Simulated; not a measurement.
## Property card for Ba₂HN

All numbers below come from DFT r2SCAN, scalar-relativistic, plane waves, PAW.

Cutoff 500 eV; k points 12×12×12 on the computed 4-atom cell (Γ-centred); Gaussian smearing, width 0.02 eV; no spin polarisation.

The structure is relaxed at this level of theory with its symmetry kept.

```
Ba H N
1.0
     2.00338    1.15665    6.90291
    -2.00338    1.15665    6.90291
     0.00000   -2.31331    6.90291
Ba H N
2 1 1
Direct
  0.23911 0.23911 0.23911
  0.76089 0.76089 0.76089
  0.00000 0.00000 0.00000
  0.50000 0.50000 0.50000
```

Problem. Formation energy from the elements' standard states (uncorrected)?

Solution. -0.668 eV/atom.

Problem. Generalised Kohn–Sham band gap?

Solution. 1.35 eV, indirect from (0.250, -0.500, -0.250) to F.

Problem. Löwdin character of the top 1 eV of the valence band?

Solution. N 2p 78 %, unprojected 11 %.

Problem. Electron masses at the edge by Cartesian direction of the standard setting (m_e; degenerate bands sorted by energy; no spin-orbit coupling)?

Solution. x: 1.0; y: 0.74; z: 0.95.

Problem. Hole masses at the edge by Cartesian direction of the standard setting (m_e; degenerate bands sorted by energy; no spin-orbit coupling)?

Solution. x: 1.0; y: 0.85; z: 0.96.

Problem. Bader charges (e)?

Solution. Ba (2 in the cell) 1.31, H (1 in the cell) -0.78, N (1 in the cell) -1.84.

Spin-orbit coupling is left out, which matters for the bands of heavy elements.

Cost: 3 runs of about 8.6 core-minutes in all, on Intel Xeon Processor @ 2.50GHz (Skylake/Cascade Lake) (shared hosts).